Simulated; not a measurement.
Crystal: YSb.

```
Sb Y
1.0
     0.00000    3.09500    3.09500
     3.09500    0.00000    3.09500
     3.09500    3.09500    0.00000
Sb Y
1 1
Direct
  0.00000 0.00000 0.00000
  0.50000 0.50000 0.50000
```

A run of the program on this cell left the log below. Logs are shortened: lines on timing, memory, paths and dates and some standing lists are left out, and cuts for length are marked.

```text
GPUs: using 1 of 1 available (devices: 1).
Engine: dft, x86_64-unknown-linux-gnu
Pseudopotentials: kind: paw
Pseudopotential: Sb, paw, valence charge 15, recommended cutoff 420 eV (normal), Sb.paw
Pseudopotential: Y, paw, valence charge 11, recommended cutoff 420 eV (normal), Y.paw
Functional definition: HSE06
  parameter a = 0.25
  parameter omega = 0.11/bohr
  exchange = pbe_x - a*pbe_x_sr(omega) + a*exact_x_sr(omega)
  correlation = pbe_c
device memory: the entry about to start is reckoned to put 0.7 GiB on a device that reports 51.1 GiB free (of which the cap on the GPU budget leaves the run 18.0 GiB)
GPU FFT provider: cuFFT
GPU libraries: cuBLAS 13.8.2, cuFFT 12.4.0, cuSOLVER 12.3.4
Crystal: 2 atoms, lattice volume = 59.294 Å³
Basis set: ecut = 420 eV, 1139 PW (Γ), exchange–correlation on 60×60×60 points (8 copies of the dense FFT grid, shifted against one another)
Bands: 17, of which v1, the nominal top of the filled ones, is band 13 counted from 1 (12 counted from 0)
Symmetry: 48 space group operations
Space group: Fm-3m (ITA 225), of the structure as read, at distance tolerance 3.9e-5 Å
k-points: 8 of 64
Non-local potential: Sb, projectors of the file, l = 0: 2, l = 1: 2, l = 2: 2, l = 3: 2
Non-local potential: Y, projectors of the file, l = 0: 3, l = 1: 2, l = 2: 2, l = 3: 1
PAW form: soft (Blöchl's): semilocal exchange-correlation on the pseudo side does not see the compensation charge
PAW frozen core: Sb, regenerated for the run's functional, and the local potential with it (the file was generated under x = pbe(κ = 0.804, μ = 0.2195149727645171), c = pbe(β = 0.06672455060314922))
PAW frozen core: Y, regenerated for the run's functional, and the local potential with it (the file was generated under x = pbe(κ = 0.804, μ = 0.2195149727645171), c = pbe(β = 0.06672455060314922))
PAW one-centre angular grid: Sb, 590 points (default); XC on 64 Gauss nodes
PAW one-centre angular grid: Y, 590 points (default); XC on 64 Gauss nodes
Initial density: superposition of atomic densities (neutral atoms: chi_scale 0, normalization atom), corrected by the library's trained network
Initial wavefunctions: pseudopotential atomic-orbital guess
GPU buffer pool allocated for 27000 grid points (all kernels)
[... 182 lines left out ...]
hybrid SCF converged: 2 outer / 4 inner (+0 warm-up), last move |dexx| = 0.00e0 eV, tail = 4.41e-14 eV
Stability not checked: this state was not tested for a lower state beside it, because the functional holds exact exchange (a hybrid, or Hartree-Fock), whose exchange loop this test does not read (fock_operator; see scf.lower_state_search)
Free energy (F): -10342.552494 eV
Frozen-core exchange: fock
Harris-Foulkes:  -10342.552494 eV  (|F-HF|=0.00e0)
Internal energy: -10342.552422 eV  (E = F + TS)
E sigma→0 (E₀):  -10342.552458 eV
Entropy (-TS):   -0.000072 eV (-0.036 meV/atom)
Fermi energy:    10.062269 eV
--- Per-component energies (eV) ---
  E_band       = -320.222121
  E_kinetic    = 512.147933
  E_local      = -2212.148625  (includes V_loc(G=0)·N_el)
  E_nonlocal   = 412.321678
  E_hartree    = 932.551065
  E_xc         = -250.571044
  E_vxc        = -236.793726  (∫ρ·V_xc dr)
  E_exx        = -67.709779  (= α·E_x^exact, valence–valence)
  E_paw        = -7404.462800  (= ΣΔE_a)
  E_vpaw       = -525.431956  (= ΣTr[D̂ρ^β])
  E_aug_tail   = 0.000002  (compensation charges beyond the density's cutoff)
  E_ewald      = -2264.325568
  E_core_change = -0.355284  (= ΣΔE_core)
  E_smearing   = -0.000072  (= −TS)
  E_closure    = 0.000000  (closes the sum)
  Σ components = -10342.552494   (vs F -10342.552494, Δ=1.82e-12)
--- Forces (eV/Å), atoms counted from 1 ---
  atom   1  Sb     0.00000000    -0.00000000     0.00000000
  atom   2  Y      0.00000000    -0.00000000    -0.00000000
  max |Σ_I F_I| component: 1.14e-29 eV/Å
--- Stress (GPa, compression-positive) ---
       -0.000375      -0.000000      -0.000000
       -0.000000      -0.000375      -0.000000
       -0.000000      -0.000000      -0.000375
  P = ⅓ Tr σ = -0.0004 GPa (-0.004 kbar)
--- Band table (eV; the first three rows and the last of 8) ---
  k-point 0: bands = ["-36.2607", "-20.3972", "-20.3972", "-20.3659", "-20.3659", "-20.3659", "-14.8727", "-14.8727", "-14.8727", "-1.1412", "10.6069", "10.6069", "10.6069", "11.5026", "11.5026", "11.5026", "12.0217"]
  k-point 1: bands = ["-36.2576", "-20.4005", "-20.4005", "-20.3653", "-20.3641", "-20.3641", "-14.9351", "-14.8679", "-14.8679", "-0.4513", "7.2721", "8.6970", "8.6970", "12.2540", "12.3288", "12.3288", "14.8514"]
  k-point 2: bands = ["-36.2545", "-20.4040", "-20.4040", "-20.3649", "-20.3622", "-20.3622", "-14.9965", "-14.8630", "-14.8630", "0.5393", "5.1070", "7.8309", "7.8309", "13.5816", "13.5816", "13.6763", "13.8235"]
  k-point 7: bands = ["-36.2527", "-20.4000", "-20.3938", "-20.3637", "-20.3637", "-20.3591", "-14.9455", "-14.9455", "-14.9042", "0.4507", "7.0548", "7.0548", "7.3109", "12.8246", "12.8246", "13.2128", "14.3268"]
--- Relaxed structure (3 steps of the walk, 3 accepted, 1 SCFs on fresh bases) ---
  F+E_penalty+E_count = -10342.55249394 eV   max|allowed force component| = 4.799e-30 eV/Å   (the final SCF, on the basis selected at the relaxed cell)
  cell:  # Å, volume = 59.2243 Å³
    - [-1.019074406579118e-34, 3.0937840806650554, 3.0937840806650554]
    - [3.0937840806650554, -4.585834829606031e-34, 3.0937840806650554]
    - [3.0937840806650554, 3.0937840806650554, -6.878752244409047e-34]
  atoms:
    - { symbol: Sb, position: [1.1343488835146346e-35, -1.0695289473142026e-35, -1.1343488835155778e-35] }
    - { symbol: Y, position: [0.5, 0.5, 0.5] }
```

**Question.** Write the input and the command behind it.

**Answer.** Relaxation of cell and atoms with HSE06, no spin polarisation. The files as run (others can give the same):

input
```
crystal:
  lattice:
    - [0.0, 3.095, 3.095]
    - [3.095, 0.0, 3.095]
    - [3.095, 3.095, 0.0]
  atoms:
    - { symbol: Sb, position: [0.0, 0.0, 0.0] }
    - { symbol: "Y", position: [0.5, 0.5, 0.5] }
hamiltonian:
  xc: hse06
  pseudopotentials: { kind: paw }
kpoints:
  mp_grid: { grid: [4, 4, 4] }
scf:
  occupations: { method: fermi_dirac, width: 0.05 }
output:
  forces: true
  stress: true
  eigenvalues: true
relax:
  f_tol: 0.01
  max_steps: 40
  cell: { stress_tol: 0.05 }
```

Caveat: the k mesh is coarse (spacing up to 0.44 Å⁻¹), so the values aren't converged, least of all with exact exchange; the plane-wave basis is chosen anew once the cell has moved, so the energies of steps on either side of that aren't comparable; the PAW data sets come from PBE, with cores solved anew for the run's functional, which leaves a small shift of forces and pressure.

Time and hardware: a run of the HSE06 cell relaxation behind this (2 atoms in its input) took 37 s of wall time on 2 threads of Arm Neoverse V1. Command: `dft run input.yaml --threads 2 --pin off --max-ram 5632MiB --backend cpu --events-out ev --progress --plain --runs-dir out`. The host was shared, so the time is rough. The program was a development build.
